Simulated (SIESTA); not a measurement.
## NdAs in SIESTA: convergence with k mesh

Input of the first run (k mesh 2 × 2 × 2); the others differ in this setting and in those tied to it:

The input NdAs.fdf:

```
SystemName                      NdAs
SystemLabel                     NdAs
NumberOfSpecies                 2
NumberOfAtoms                   2
%block ChemicalSpeciesLabel
  1  60 Nd
  2  33 As
%endblock ChemicalSpeciesLabel

LatticeConstant                 1.0 Ang
%block LatticeVectors
     0.0000000000     2.9790000000     2.9790000000
     2.9790000000     0.0000000000     2.9790000000
     2.9790000000     2.9790000000     0.0000000000
%endblock LatticeVectors
AtomicCoordinatesFormat         Fractional
%block AtomicCoordinatesAndAtomicSpecies
     0.0051340000     0.0041370000    -0.0036360000  1  Nd
     0.5075160000     0.5025700000     0.4978260000  2  As
%endblock AtomicCoordinatesAndAtomicSpecies

%block kgrid.MonkhorstPack
    2   0   0  0.0
    0   2   0  0.0
    0   0   2  0.0
%endblock kgrid.MonkhorstPack
XC.Functional                   GGA
XC.Authors                      PBE
PAO.BasisSize                   DZP
PAO.EnergyShift                 0.002 Ry
Mesh.Cutoff                     800 Ry
Spin                            polarized
%block DM.InitSpin
    1   3.000
    2   0.000
%endblock DM.InitSpin
OccupationFunction              FD
ElectronicTemperature           0.05 eV
MaxSCFIterations                200
SCF.MustConverge                false
SCF.Mixer.Method                Pulay
SCF.Mixer.Weight                0.1
SCF.Mixer.History               10
SCF.DM.Tolerance                5.0e-05
SCF.H.Tolerance                 1.0e-03 eV
WriteForces                     true
Charge.Mulliken                 end
%block SyntheticAtoms
  1
  6 6 5 5
  2.0 0.0 1.0 0.0
%endblock SyntheticAtoms
%block PAO.Basis
  Nd 5
  n=5 0 1
    4.073
  n=6 0 2
    9.500 0.000
  n=5 1 1
    4.849
  n=6 1 1
    9.500
  n=5 2 2
    8.844 0.000
%endblock PAO.Basis
```

Potentials or basis: PseudoDojo 0.4 standard with PseudoDojo 3+ lanthanides (4f in the core) (PBE files), DZP (energy shift 0.002 Ry; radii capped at 9.5 bohr).

Launch:

```sh
$ siesta NdAs.fdf > NdAs.out 2>&1
```

The cell isn't the ideal one: atoms moved at random, drawn with an rms of 0.05 Å.

Hardware: 1 thread of Arm Neoverse V1, with other jobs on the host.

```tsv
k mesh	energy less the tightest run, at zero smearing (meV/atom)	pressure (GPa)	largest force (eV/Å)	largest site moment (μB)	SCF cycles	CPU time (s)	peak memory (GiB)
2 × 2 × 2	524.52	4.78	0.134	0.00	11	110	0.38
3 × 3 × 3	120.77	4.23	0.039	0.10	19	170	0.38
4 × 4 × 4	28.01	3.92	0.048	0.00	13	130	0.38
6 × 6 × 6	5.94	3.44	0.056	0.00	13	140	0.38
7 × 7 × 7	2.02	3.47	0.061	0.00	13	150	0.38
8 × 8 × 8	0.23	3.41	0.065	0.00	11	140	0.38
10 × 10 × 10	0.00	3.38	0.064	0.00	11	170	0.38
```

Against the tightest run, the energy stays within 1 meV/atom from 8 × 8 × 8 on; the pressure stays within 0.1 GPa from 6 × 6 × 6 on; the largest force stays within 0.005 eV/Å from 7 × 7 × 7 on; the largest site moment stays within 0.02 μB from 4 × 4 × 4 on. Meshes of other sizes hit other points, so gaps and Fermi surfaces needn't settle smoothly. The tightest run that finished is the yardstick and may itself not be fully converged.

Caveat, for the tightest run too: the magnetic or orbital state may not be the lowest; semicore shells carry a single zeta, which can move pressures by several GPa and volumes by a few percent; spin-orbit coupling is left out, which moves the levels of the heavy elements; the 4f electrons are frozen in the core as for a trivalent ion, so they carry no moment and show no levels; the basis of atomic orbitals isn't converged, which shifts pressures, moduli and gaps. The state reached can hang on the start; a lower one may exist.
